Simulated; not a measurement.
# RuN under changes of volume

One of the cells (11.886 Å³/atom); the others are scaled copies at fixed shape and fractional positions:

```xyz
2
Lattice="0.0000 2.2821 2.2821 2.2821 0.0000 2.2821 2.2821 2.2821 0.0000" Properties=species:S:1:pos:R:3 pbc="T T T"
Ru    0.0000    0.0000    0.0000
N     1.1411    1.1411    1.1411
```

The cell comes from a database or a generator and needn't be the stable form of this composition.

* Program: an electronic-structure code
* Functional: PBE
* Potentials or basis: all-electron LAPW, scalar-relativistic
* Cutoff: 440 eV (chosen from the basis error)
* Basis error allowed: 0.0005 eV/atom
* k mesh: 10 × 10 × 10
* Occupations: fermi-dirac, width 0.05 eV
* Spin: no spin polarisation

```tsv
volume (Å³/atom)	energy over the lowest point (meV/atom)	pressure (GPa)
11.173	24.90	14.9
11.410	7.81	8.3
11.648	0.00	2.4
11.886	0.47	-2.9
12.123	8.34	-7.6
12.361	22.80	-11.8
12.599	?	?
```

Task: What does the run at 12.599 Å³/atom give?

Result: Energy over the lowest point 43.15 meV/atom; pressure -15.5 GPa.

Worked out: A Birch-Murnaghan fit of order 3 (a polynomial in V^(-2/3)) to the other rows has its minimum at 11.75 Å³/atom with B0 = V·E''(V) = 263 GPa and B' = 4.7. It gives 43.14 meV/atom at 12.599 Å³/atom, against the run's 43.15, and -dE/dV = -15.5 GPa, against -15.5.

Energies are extrapolated to zero smearing.

Timing: 7 timed runs behind this (PBE single point; inputs of 2 atoms) took 30 to 44 s of wall time each (median 35 s), on one thread of Intel Xeon at 2.5 GHz (Skylake/Cascade Lake). Launch command: `dft run input.yaml --threads 1 --pin off --max-ram 3072MiB --backend cpu --events-out ev --progress --plain --runs-dir out`. The hosts were shared with other jobs. The program was a development build.
